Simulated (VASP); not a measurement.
BP, 48 atoms in the cell. It takes space group P6_3mc (No. 186, hexagonal). Conventional cell: a = 3.200 Å, b = 3.200 Å, c = 5.306 Å, α = 90.00°, β = 90.00°, γ = 120.00°. B (site symmetry 3m) has 4 P at 1.96 to 1.99 Å as nearest neighbours. P (site symmetry 3m) has 4 B at 1.96 to 1.99 Å as nearest neighbours. Measurements of this composition are mostly on another form, of space group No. 216. The cell isn't the ideal one: the perfect crystal in a cell of 48 atoms.

```yaml
Program: VASP 6.6.1
Task: single point
Functional: PBE
Potentials_or_basis: VASP PAW PBE potentials, release 64 (B, P)
Cutoff: 520 eV
k_mesh: 2 × 2 × 2, shifted
Occupations: gaussian, width 0.01 eV
Spin: no spin polarisation
Dipole_correction: no
Further_INCAR_settings: LREAL = Auto; ALGO = Fast; EDIFF = 1e-06; NBANDS = 126
```

Potentials or basis: VASP PAW PBE potentials, release 64 (B, P).

The run is started by

```console
$ cat potpaw_PBE.64/B/POTCAR potpaw_PBE.64/P/POTCAR > POTCAR
$ mpirun -np 1 vasp_std > vasp.out
```

Hardware: 1 thread of Intel(R) Xeon(R) Platinum 8488C (Sapphire Rapids), on a shared host.

Q: How long does it take, and how much memory?

A: Wall time 4.4 min on 1 thread of Intel(R) Xeon(R) Platinum 8488C (Sapphire Rapids), on a shared host, peak memory 0.59 GiB. Counts: scf iterations 21, k points 2.
